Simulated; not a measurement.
LuSb:

```
Lu Sb
1.0
     0.00000    3.03933    3.03933
     3.03933    0.00000    3.03933
     3.03933    3.03933    0.00000
Lu Sb
1 1
Cartesian
  0.0000 0.0000 0.0000
  3.0393 3.0393 3.0393
```

The cell is a database's computed one.

```yaml
Program: an electronic-structure code
Task: relaxation of cell and atoms
Functional: PBEsol
Potentials_or_basis: built-in PAW
Cutoff: "420 eV (not typed: the program's choice for these potentials)"
k_mesh: 8 × 8 × 8
Occupations: fermi-dirac, width 0.05 eV
Spin: no spin polarisation
```

At the start: volume 28.08 Å³/atom.

Q: Where does the relaxation end?

A: It ends after 5 steps and the volume is 26.98 Å³/atom (-3.9 %); space group Fm-3m (No. 225, to 0.05 Å).

The path:
| step | energy change (eV) | largest force (eV/Å) | volume (Å³) |
| --- | --- | --- | --- |
| 1 | 0.0000 | 0.0000 | 56.15 |
| 2 | -0.0073 | 0.0000 | 52.30 |
| 3 | -0.0181 | 0.0000 | 54.05 |
| 4 | -0.0182 | 0.0000 | 53.96 |
| 5 | -0.0176 | 0.0000 | 53.96 |

Final structure:
```cif
data_structure
_symmetry_space_group_name_H-M 'P 1'
_symmetry_Int_Tables_number 1
_cell_length_a 4.2417
_cell_length_b 4.2417
_cell_length_c 4.2417
_cell_angle_alpha 60.000
_cell_angle_beta 60.000
_cell_angle_gamma 60.000
_cell_volume 53.96
loop_
_atom_site_label
_atom_site_type_symbol
_atom_site_fract_x
_atom_site_fract_y
_atom_site_fract_z
_atom_site_occupancy
Lu1 Lu 0.00000 0.00000 0.00000 1
Sb1 Sb 0.50000 0.50000 0.50000 1
```

Caveat: the plane-wave basis is chosen anew once the cell has moved, so the energies of steps on either side of that aren't comparable; the PAW data sets come from PBE, with cores solved anew for the run's functional, which leaves a small shift of forces and pressure.

Time and hardware: the PBEsol cell relaxation behind this (2 atoms in its input) took 7.4 s on 2 threads of AMD EPYC 7R43 (Zen 3), with a peak memory of 0.44 GiB. The command was `dft run input.yaml --threads 2 --pin off --max-ram 5632MiB --backend cpu --events-out ev --progress --plain --runs-dir out`. The host was shared with other jobs. The program was a development build.
